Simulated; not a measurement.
A plane-wave DFT run (scalar-relativistic PAW potentials unless the input names others): input and command.

```yaml
crystal:
  lattice:
    - [3.136481778, 0.0, 0.0]
    - [0.0, 3.136481778, 0.0]
    - [0.0, 0.0, 3.136481778]
  atoms:
    - { symbol: Hf, position: [0.5, 0.5, 0.5] }
    - { symbol: Co, position: [0.0, 0.0, 0.0], spin: 1.16 }
basis:
  ecutwfc: 420
kpoints:
  mp_grid: { grid: [14, 14, 14], kspacing: 0.3 }
hamiltonian:
  xc: pbe
scf:
  occupations: { method: gaussian, width: 0.1 }
  max_iter: 80
output:
  forces: true
  eigenvalues: true
  stress: true
magnetization:
  spin_polarized: true
```

```bash
dft run input.yaml --threads 1 --pin off --max-ram 2560MiB --backend cpu --events-out ev --progress --plain --runs-dir out
```

Question: What is wrong with this input?

Answer: The program refuses it, because of a mesh typed together with a spacing (kpoints.mp_grid.kspacing: not typed → 0.3). Without that key it is accepted.

Abridged log:
```
Error: invalid value for `kpoints.mp_grid.kspacing`: mutually exclusive with `grid` — set one or the other
```